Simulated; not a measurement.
Bands of ScAg

```yaml
crystal:
  lattice:
    - [3.42110, 0.00000, 0.00000]
    - [0.00000, 3.42110, 0.00000]
    - [0.00000, 0.00000, 3.42110]
  atoms:
    - { symbol: Sc, position: [0.50000, 0.50000, 0.50000] }
    - { symbol: Ag, position: [0.00000, 0.00000, 0.00000] }
```

Atoms are numbered in the order listed.

The cell is the one relaxed in the Materials Project (mp-11237), not relaxed further here; entries there can be hypothetical.

Computed with an electronic-structure code, DFT, r2SCAN, all-electron LAPW, scalar-relativistic.

Settings: a Γ-centred 10×10×10 k mesh, Fermi–Dirac smearing of 0.05 eV, basis error target 0.25 meV/atom, no spin polarisation.

Points in fractions of the reciprocal vectors of this cell: Γ (0, 0, 0), X (0, 0.5, 0), M (0.5, 0.5, 0), R (0.5, 0.5, 0.5). The path joins them by straight lines in the order Γ–X–M–Γ–R–X–R–M; legs that retrace an earlier one aren't tabulated. Energies are in eV from the Fermi level.

**Question.** Is there a gap?

**Answer.** none: bands cross the Fermi level, a metal.

**Question.** List the levels between -8 and 1 eV at the symmetry points.

**Answer.** 
Γ: -7.21, -6.01 (×2), -4.95 (×3), 0.67 (×2)
X: -5.72, -5.68, -5.19 (×2), -4.84, -3.35, -2.64, 0.22
M: -6.11, -5.83, -5.38 (×2), -4.42, -1.87, -0.12 (×2)
R: -5.71 (×3), -4.39 (×2), -1.30 (×3)

Timing: the run behind this (2 atoms in its input) needed 24 s (wall time) on one thread (processor not recorded). The program was a development build.
